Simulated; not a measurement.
# MnS: a scan of SCF settings

MnS is taken as a measured crystal structure (space group P6_3mc), 4 atoms in the cell. Source: COD entry 9008871; the sample's temperature and pressure aren't taken into account, and it need not be the stable phase.

```yaml
crystal:
  lattice:
    - [3.97600, 0.00000, 0.00000]
    - [-1.98800, 3.44332, 0.00000]
    - [0.00000, 0.00000, 6.43200]
  atoms:
    - { symbol: Mn, position: [0.33333, 0.66667, 0.00000] }
    - { symbol: Mn, position: [0.66667, 0.33333, 0.50000] }
    - { symbol: S, position: [0.33333, 0.66667, 0.38500] }
    - { symbol: S, position: [0.66667, 0.33333, 0.88500] }
```

Atoms are numbered from 1 in the order listed.

The calculation used DFT, PBE, PAW, plane waves, scalar-relativistic.

```yaml
Plane-wave_cutoff: 420 eV
k-point_mesh: 6×6×4 (Γ-centred)
Occupations: Gaussian smearing, 0.1 eV
Valence_electrons: 42
Spin: collinear, starting moments Mn1 4.50, Mn2 4.50 μB
```

Site moments are integrals over atomic spheres and don't add up to the total.

The starting density is a sum of atomic densities. β is the mixing step of the charge; the magnetisation has a step of its own, which the program sets unless it is named.

Only one magnetic start was run, with no search, so the state need not be the lowest.

The run was started with:
```sh
dft run input.yaml --threads 2 --pin off --max-ram 5120MiB --backend cpu --events-out ev --progress --plain --runs-dir out
```

Machine: 2 threads of Arm Neoverse V1, with other jobs on the host.

One run per row. The search for lower states is off throughout, and rows that name a mixer don't switch to direct minimisation unless they say so. “A, then B” is a new run with the settings A changed by B. Counts include iterations that the program adds to test a close or to solve more bands, and some failed runs stop two short of their limit.

```csv
settings,iteration limit,outcome,wall time (s),result against the default run
default SCF settings,default,converged in 11 iterations,6.1,reference
"one k-point (Gamma), no switch to direct minimisation",60,converged in 12 iterations,0.74,"free energy shifted by +1668 meV/atom, forces change by up to 0.042 eV/Å, pressure 11.1 GPa against 1.3, moments Mn1 3.93, Mn2 3.93, S3 0.42, S4 0.42 μB against Mn1 4.17, Mn2 4.17"
k-point mesh 3x3x2,60,converged in 11 iterations,2,"free energy shifted by +14.9 meV/atom, forces change by up to 0.021 eV/Å, pressure 0.4 GPa against 1.3, moments Mn1 4.11, Mn2 4.11 μB against Mn1 4.17, Mn2 4.17"
"linear mixing, β 0.5, no preconditioner",60,not converged after 60 iterations,90,cycles
"linear mixing, β 0.5, no preconditioner, then β lowered to 0.125",60,not converged after 60 iterations,18,slow
"linear mixing, β 0.5, no preconditioner, then a switch to direct minimisation allowed after 20 iterations, with a limit of 60",60,converged in 60 iterations,120,the same free energy
"linear mixing, β 0.5, no preconditioner, then mixing history raised to 8",60,converged in 13 iterations,8,the same free energy
"linear mixing, β 0.5, no preconditioner, then Kerker preconditioner added",60,not converged after 60 iterations,31,slow
"Anderson, β 0.2, history 12, no preconditioner",60,converged in 12 iterations,7,the same free energy
density-residual threshold 1e-3 eV,default,converged in 8 iterations,5,"the same free energy, the program's other tests kept it going past the loose threshold, forces change by up to 0.001 eV/Å"
"MSR1 mixing, preconditioner Kerker",60,converged in 11 iterations,6,the same free energy
"Broyden, β 0.4, magnetisation mixing 0.1",60,converged in 18 iterations,9.7,the same free energy
"linear mixing, β 0.7, Kerker",60,not converged after 60 iterations,62,cycles
"linear mixing, β 0.7, Kerker, then a switch to direct minimisation allowed after 20 iterations, with a limit of 60",60,converged in 32 iterations,80,the same free energy
"linear mixing, β 0.7, Kerker, then preconditioner removed",60,not converged after 60 iterations,170,cycles
"linear mixing, β 0.7, Kerker, then mixing history raised to 8",60,converged in 17 iterations,9.7,the same free energy
"linear mixing, β 0.7, Kerker, then β lowered to 0.175",60,not converged after 60 iterations,18,slow
"Broyden, β 0.1, history 16, no preconditioner",60,converged in 14 iterations,7,the same free energy
iteration limit 8,8,not converged after 8 iterations,5,cut off early
"iteration limit 8, then iteration limit raised to 200",200,converged in 11 iterations,6,the same free energy
```

With the default settings (MSR1 mixing, preconditioner Kerker) the run converges, ferromagnetic, site moments Mn1 4.17, Mn2 4.17 μB, total 9.92 μB per cell, no gap on the k-mesh. At the default threshold and band count the same state takes 11 iterations at best (“default SCF settings”) and 60 at worst (“linear mixing, β 0.5, no preconditioner, then a switch to direct minimisation allowed after 20 iterations, with a limit of 60”). 7 of 20 runs gave no result.
